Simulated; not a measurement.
## A run on AgNO3

```yaml
crystal:
  lattice:
    - [2.58, 1.4895636945, 5.5266666667]
    - [-2.58, 1.4895636945, 5.5266666667]
    - [0.0, -2.979127389, 5.5266666667]
  atoms:
    - { symbol: Ag, position: [-0.0051737304, -0.0051737304, -0.0051737304] }
    - { symbol: Ag, position: [0.4948262696, 0.4948262696, 0.4948262696] }
    - { symbol: "N", position: [0.2234558929, 0.2234558929, 0.2234558929] }
    - { symbol: "N", position: [0.7234558929, 0.7234558929, 0.7234558929] }
    - { symbol: O, position: [0.4902054079, 0.1702111135, 0.0082013161] }
    - { symbol: O, position: [0.0082013161, 0.4902054079, 0.1702111135] }
    - { symbol: O, position: [0.1702111135, 0.0082013161, 0.4902054079] }
    - { symbol: O, position: [0.5082013161, 0.6702111135, 0.9902054079] }
    - { symbol: O, position: [0.6702111135, 0.9902054079, 0.5082013161] }
    - { symbol: O, position: [0.9902054079, 0.5082013161, 0.6702111135] }
kpoints:
  mp_grid: { grid: [5, 5, 5] }
scf:
  occupations: { method: fermi_dirac, width: 0.02 }
  conv_thr: 400
  max_iter: 50
hamiltonian:
  xc: pbe
  pseudopotentials: { kind: paw }
output:
  forces: true
  stress: true
  populations: true
  efg:
    quadrupole_moments_barn: { "N": 0.02044, O: -0.02558 }
    contact_densities: true
```

```sh
dft run input.yaml --threads 1 --pin off --max-ram 3072MiB --backend cpu --events-out ev --progress --plain --runs-dir out
```

Q: What happens when this input is run?

A: The input was rejected before any iteration. The input holds a keyword of another program. The program says:

```
Error: YAML parse error: error: line 21 column 3: unknown field `conv_thr`, expected one of max_iter, algorithm, n_extra_bands, self_checks, convergence, lower_state_search, omitted_lower_state_checks, lower_solution_reach, mixing, occupations, eigensolver, initial_density, exx
  --> <input>:21:3
   |
19 | scf:
20 |   occupations: { method: fermi_dirac, width: 0.02 }
21 |   conv_thr: 400
   |   ^ unknown field `conv_thr`, expected one of max_iter, algorithm, n_extra_bands, self_checks, convergence, lower_state_search, omitted_lower_state_checks, lower_solution_reach, mixing, occupations, eigensolver, initial_density, exx
22 |   max_iter: 50
23 | hamiltonian:
   |
```

Against a sound input the change was `scf.conv_thr`: not typed → 400; `scf.max_iter`: not typed → 50.

With the sound settings the run converges and gives V_zz (10²¹ V/m²) Ag 2.02 (η 0.00), N -2.25 (η 0.00), O 20.9 (η 0.76). These hold for the positions as typed, which a relaxation reached. Without spin–orbit coupling (the program notes it for Ag) the gradients can shift by some per cent, and by up to a factor of two, as the program warns.
